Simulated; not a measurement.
# AlAs (F-43m): equation of state

Aim: energy against volume of AlAs in PBE, for its equilibrium volume and stiffness.

Everything below comes from runs of the program. Logs are shortened: lines on timing, memory, paths and dates and some standing lists are left out, and cuts for length are marked.

## 1. Starting point

The structure is cubic, space group F-43m (No. 216). Conventional cell: a = 5.661 Å, b = 5.661 Å, c = 5.661 Å, α = 90.00°, β = 90.00°, γ = 90.00°. As (site symmetry -43m) is surrounded by 4 Al at 2.45 Å. Al (site symmetry -43m) has 4 As at 2.45 Å as nearest neighbours.

## 2. Single point, PBE, 21.31 Å³/atom (volume scaled by 0.94)

input.yaml

```yaml
crystal:
  lattice:
    - [0.0, 2.7726205221, 2.7726205221]
    - [2.7726205221, 0.0, 2.7726205221]
    - [2.7726205221, 2.7726205221, 0.0]
  atoms:
    - { symbol: As, position: [0.75, 0.75, 0.75] }
    - { symbol: Al, position: [0.0, 0.0, 0.0] }
hamiltonian:
  xc: pbe
  pseudopotentials: { kind: paw }
kpoints:
  mp_grid: { grid: [8, 8, 8] }
scf:
  occupations: { method: fermi_dirac, width: 0.05 }
output:
  forces: true
  stress: true
  eigenvalues: true
```

Potentials or basis: built-in PAW.

The run is started by

```sh
$ dft run input.yaml --threads 1 --pin off --max-ram 2560MiB --backend cpu --events-out ev --progress --plain --runs-dir out
```

The log of the run:

```text
Warning: RAYON_NUM_THREADS=1 ignored (pool sized by the plan → 1); use --threads N
Engine: dft, aarch64-unknown-linux-gnu
Pseudopotentials: kind: paw
Pseudopotential: As, paw, valence charge 15, recommended cutoff 420 eV (normal), As.paw
Pseudopotential: Al, paw, valence charge 3, recommended cutoff 420 eV (normal), Al.paw
Functional definition: PBE
  parameter kappa = 0.804
  parameter beta = 0.06672455060314922
  exchange = pbe_x(kappa = kappa, mu = beta*pi^2/3)
  correlation = pbe_c(beta = beta)
Crystal: 2 atoms, lattice volume = 42.629 Å³
Basis set: ecut = 420 eV, 869 PW (Γ), exchange–correlation on 54×54×54 points (8 copies of the dense FFT grid, shifted against one another)
Bands: 13, of which v1, the nominal top of the filled ones, is band 9 counted from 1 (8 counted from 0)
Symmetry: 24 space group operations
Space group: F-43m (ITA 216), of the structure as read, at distance tolerance 3.5e-5 Å
k-points: 29 of 512 (time reversal used)
Non-local potential: As, projectors of the file, l = 0: 2, l = 1: 2, l = 2: 3, l = 3: 1
Non-local potential: Al, projectors of the file, l = 0: 2, l = 1: 2, l = 2: 1
PAW form: soft (Blöchl's): semilocal exchange-correlation on the pseudo side does not see the compensation charge
PAW one-centre angular grid: As, 590 points (default); XC on 64 Gauss nodes
PAW one-centre angular grid: Al, 110 points (default); XC on 64 Gauss nodes
Initial density: superposition of atomic densities (neutral atoms: chi_scale 0, normalization atom), corrected by the library's trained network
Initial wavefunctions: pseudopotential atomic-orbital guess
Functional: x = pbe(κ = 0.804, μ = 0.2195149727645171), c = pbe(β = 0.06672455060314922)
SCF iter   1: F=—  HF=-5394.513960 eV  |F-HF|=—  |Δ(HF+E_count)|=         —  Δρ=1.36e-3  dr2=1.37e-3  ethr=1.77e-3  ⟨swp⟩=5.4  Hψ=2289  notcnv=0
preconditioner: auto → none  [insulator: Δε(μ)=1.312 eV  Ē_g=10.241 eV  σ=0.050 eV  W_gap=1.00  n_scr=14 (ndim 8)  ℏωp=16.1 eV  f_vac=0.002  D(μ)=0.00/eV (n_scr^D=0)  ε∞_Penn≈3.5]
SCF iter   2: F=—  HF=-5394.513411 eV  |F-HF|=—  |Δ(HF+E_count)|=   5.49e-4  Δρ=4.23e-4  dr2=6.40e-5  ethr=7.61e-6  ⟨swp⟩=1.9  Hψ=671  notcnv=0
SCF iter   3: F=—  HF=-5394.513426 eV  |F-HF|=—  |Δ(HF+E_count)|=   1.56e-5  Δρ=1.72e-4  dr2=6.88e-6  ethr=3.56e-7  ⟨swp⟩=2.0  Hψ=473  notcnv=0
SCF iter   4: F=—  HF=-5394.513436 eV  |F-HF|=—  |Δ(HF+E_count)|=   9.16e-6  Δρ=2.06e-5  dr2=2.01e-7  ethr=3.82e-8  ⟨swp⟩=2.7  Hψ=617  notcnv=0
iter 5 did not close the SCF: its close was put off for the readings that it lacked (scf_convergence_deferred on its scf_iter line)
SCF iter   5: F=-5394.513435 eV  HF=-5394.513435 eV  |F-HF|=1.96e-8  |Δ(HF+E_count)|=   2.42e-7  Δρ=8.56e-6  dr2=1.56e-8  ethr=1.12e-9  ⟨swp⟩=2.0  Hψ=638  notcnv=0
SCF iter   6: F=-5394.513435 eV  HF=-5394.513435 eV  |F-HF|=3.37e-10  |Δ(HF+E_count)|=   2.29e-8  Δρ=1.03e-6  dr2=4.27e-10  ethr=8.69e-11  ⟨swp⟩=2.0  Hψ=1192  notcnv=0
SCF 1 converged in 6 iterations: F = -5394.513435 eV  dr2 = 4.27e-10
SCF converged after 6 iterations
Free energy (F): -5394.513435 eV
Harris-Foulkes:  -5394.513435 eV  (|F-HF|=3.37e-10)
Internal energy: -5394.513435 eV  (E = F + TS)
E sigma→0 (E₀):  -5394.513435 eV
Entropy (-TS):   -0.000000 eV (-0.000 meV/atom)
Fermi energy:    7.738258 eV
--- Per-component energies (eV) ---
  E_band       = -255.024740
  E_kinetic    = 128.714579
  E_local      = -2065.344796  (includes V_loc(G=0)·N_el)
  E_nonlocal   = -659.746341
  E_hartree    = 1111.621975
  E_xc         = -119.979191
  E_vxc        = -109.592595  (∫ρ·V_xc dr)
  E_paw        = -2303.094580  (= ΣΔE_a)
  E_vpaw       = 227.701391  (= ΣTr[D̂ρ^β])
  E_aug_tail   = 0.000005  (compensation charges beyond the density's cutoff)
  E_ewald      = -1486.685087
  E_smearing   = -0.000000  (= −TS)
  E_closure    = 0.000000  (closes the sum)
  Σ components = -5394.513435   (vs F -5394.513435, Δ=0.00e0)
--- Forces (eV/Å), atoms counted from 1 ---
  atom   1  As     0.00000000    -0.00000000    -0.00000000
  atom   2  Al    -0.00000000     0.00000000     0.00000000
  max |Σ_I F_I| component: 2.31e-16 eV/Å
--- Stress (GPa, compression-positive) ---
        8.073834      -0.000000      -0.000000
        0.000000       8.073834       0.000000
       -0.000000       0.000000       8.073834
  P = ⅓ Tr σ = 8.0738 GPa (80.738 kbar)
--- Band table (eV; the first three rows and the last of 29) ---
  k-point 0: bands = ["-27.3063", "-27.3063", "-27.3063", "-27.2933", "-27.2933", "-5.1577", "7.0654", "7.0654", "7.0654", "9.6186", "11.4779", "11.4779", "11.4779"]
  k-point 1: bands = ["-27.3063", "-27.3062", "-27.3062", "-27.2932", "-27.2932", "-4.9926", "5.6312", "6.8954", "6.8954", "10.2502", "11.7758", "11.7758", "11.9945"]
  k-point 2: bands = ["-27.3061", "-27.3057", "-27.3057", "-27.2932", "-27.2932", "-4.5315", "3.5708", "6.5617", "6.5617", "9.9542", "12.1069", "12.1069", "13.9034"]
  k-point 28: bands = ["-27.3059", "-27.3053", "-27.3038", "-27.2935", "-27.2926", "-2.9470", "1.8201", "3.6536", "4.0399", "11.4138", "13.0081", "13.0383", "13.2045"]
```

Wall time 2 s (1 thread of Arm Neoverse V1, shared host); peak memory 0.29 GiB.

Results:

```
Free energy            : -5394.5134 eV
Pressure               : 8.1 GPa
Band gap on the k mesh : 1.33 eV, indirect (least direct gap 2.55 eV)
```

## 3. Single point, PBE, 21.77 Å³/atom (volume scaled by 0.96)

input.yaml, as its differences from that of step 2:

```diff
@@ -2,5 +2,5 @@
   lattice:
-    - [0.0, 2.7726205221, 2.7726205221]
-    - [2.7726205221, 0.0, 2.7726205221]
-    - [2.7726205221, 2.7726205221, 0.0]
+    - [0.0, 2.7921466621, 2.7921466621]
+    - [2.7921466621, 0.0, 2.7921466621]
+    - [2.7921466621, 2.7921466621, 0.0]
   atoms:
```

Potentials or basis: built-in PAW.

The run is started by

```sh
$ dft run input.yaml --threads 1 --pin off --max-ram 2560MiB --backend cpu --events-out ev --progress --plain --runs-dir out
```

Wall time 2.2 s (1 thread of Arm Neoverse V1, shared host); peak memory 0.29 GiB.

Results (log left out):

- Free energy: -5394.5533 eV
- Pressure: 6.1 GPa
- Band gap on the k mesh: 1.37 eV, indirect (least direct gap 2.38 eV)

## 4. Single point, PBE, 22.22 Å³/atom (volume scaled by 0.98)

input.yaml, as its differences from that of step 3:

```diff
@@ -2,5 +2,5 @@
   lattice:
-    - [0.0, 2.7921466621, 2.7921466621]
-    - [2.7921466621, 0.0, 2.7921466621]
-    - [2.7921466621, 2.7921466621, 0.0]
+    - [0.0, 2.8114034545, 2.8114034545]
+    - [2.8114034545, 0.0, 2.8114034545]
+    - [2.8114034545, 2.8114034545, 0.0]
   atoms:
```

The run is started by

```sh
$ dft run input.yaml --threads 1 --pin off --max-ram 2560MiB --backend cpu --events-out ev --progress --plain --runs-dir out
```

Run time: 2.4 s. Hardware: 1 thread of Arm Neoverse V1, shared host; peak memory 0.29 GiB.

Results (log left out):

```
Free energy            : -5394.5824 eV
Pressure               : 4.2 GPa
Band gap on the k mesh : 1.41 eV, indirect (least direct gap 2.22 eV)
```

## 5. Single point, PBE, 22.67 Å³/atom

input.yaml, as its differences from that of step 4:

```diff
@@ -2,5 +2,5 @@
   lattice:
-    - [0.0, 2.8114034545, 2.8114034545]
-    - [2.8114034545, 0.0, 2.8114034545]
-    - [2.8114034545, 2.8114034545, 0.0]
+    - [0.0, 2.8304, 2.8304]
+    - [2.8304, 0.0, 2.8304]
+    - [2.8304, 2.8304, 0.0]
   atoms:
@@ -19 +19,5 @@
   eigenvalues: true
+  write_density: true
+  write_potential: true
+  elf: true
+  volumetric_format: npy
```

The run is started by

```sh
$ dft run input.yaml --threads 1 --pin off --max-ram 2560MiB --backend cpu --events-out ev --progress --plain --runs-dir out
```

Run time: 2.5 s. Hardware: 1 thread of Arm Neoverse V1, shared host; peak memory 0.29 GiB.

It converged, with:

```yaml
Free_energy: -5394.6016 eV
Pressure: 2.6 GPa
Band_gap_on_the_k_mesh: 1.44 eV, indirect (least direct gap 2.05 eV)
```

## 6. Single point, PBE, 23.13 Å³/atom (volume scaled by 1.02)

input.yaml, as its differences from that of step 5:

```diff
@@ -2,5 +2,5 @@
   lattice:
-    - [0.0, 2.8304, 2.8304]
-    - [2.8304, 0.0, 2.8304]
-    - [2.8304, 2.8304, 0.0]
+    - [0.0, 2.8491449171, 2.8491449171]
+    - [2.8491449171, 0.0, 2.8491449171]
+    - [2.8491449171, 2.8491449171, 0.0]
   atoms:
```

Potentials or basis: built-in PAW.

The run is started by

```sh
$ dft run input.yaml --threads 1 --pin off --max-ram 2560MiB --backend cpu --events-out ev --progress --plain --runs-dir out
```

It took 3 s on 1 thread of Arm Neoverse V1, shared host; peak memory 0.29 GiB.

The run converged. Its results:

- Free energy: -5394.6119 eV
- Pressure: 1.1 GPa
- Band gap on the k mesh: 1.48 eV, indirect (least direct gap 1.90 eV)

## 7. Single point, PBE, 23.58 Å³/atom (volume scaled by 1.04)

input.yaml, as its differences from that of step 6:

```diff
@@ -2,5 +2,5 @@
   lattice:
-    - [0.0, 2.8491449171, 2.8491449171]
-    - [2.8491449171, 0.0, 2.8491449171]
-    - [2.8491449171, 2.8491449171, 0.0]
+    - [0.0, 2.8676463766, 2.8676463766]
+    - [2.8676463766, 0.0, 2.8676463766]
+    - [2.8676463766, 2.8676463766, 0.0]
   atoms:
```

The run is started by

```sh
$ dft run input.yaml --threads 1 --pin off --max-ram 2560MiB --backend cpu --events-out ev --progress --plain --runs-dir out
```

Wall time 3.2 s (1 thread of Arm Neoverse V1, shared host); peak memory 0.3 GiB.

The run converged. Its results:

```
Free energy            : -5394.6143 eV
Pressure               : -0.2 GPa
Band gap on the k mesh : 1.51 eV, indirect (least direct gap 1.75 eV)
```

## 8. Single point, PBE, 24.04 Å³/atom (volume scaled by 1.06)

input.yaml

```yaml
crystal:
  lattice:
    - [0.0, 2.8859121326, 2.8859121326]
    - [2.8859121326, 0.0, 2.8859121326]
    - [2.8859121326, 2.8859121326, 0.0]
  atoms:
    - { symbol: As, position: [0.75, 0.75, 0.75] }
    - { symbol: Al, position: [0.0, 0.0, 0.0] }
hamiltonian:
  xc: pbe
  pseudopotentials: { kind: paw }
kpoints:
  mp_grid: { grid: [8, 8, 8] }
scf:
  occupations: { method: fermi_dirac, width: 0.05 }
output:
  forces: true
  stress: true
  eigenvalues: true
```

The run is started by

```sh
$ dft run input.yaml --threads 1 --pin off --max-ram 2560MiB --backend cpu --events-out ev --progress --plain --runs-dir out
```

Wall time 2.2 s (1 thread of Arm Neoverse V1, shared host); peak memory 0.3 GiB.

Results (log left out):

| Item | Value |
| --- | --- |
| Free energy | -5394.6095 eV |
| Pressure | -1.4 GPa |
| Band gap on the k mesh | 1.54 eV, indirect (least direct gap 1.60 eV) |

## 9. Equation of state, PBE

Potentials or basis: built-in PAW.

No new run: the results of the series are fitted here.

What came out:

```yaml
Equilibrium_volume: 23.50 Å³/atom
Bulk_modulus: 67 GPa
Pressure_derivative_of_the_bulk_modulus: 4.2
```

Energy against volume, from the lowest point:
| volume (Å³/atom) | energy (meV/atom) |
| --- | --- |
| 21.314 | 50.44 |
| 21.768 | 30.50 |
| 22.221 | 15.99 |
| 22.675 | 6.37 |
| 23.128 | 1.19 |
| 23.582 | 0.00 |
| 24.035 | 2.43 |
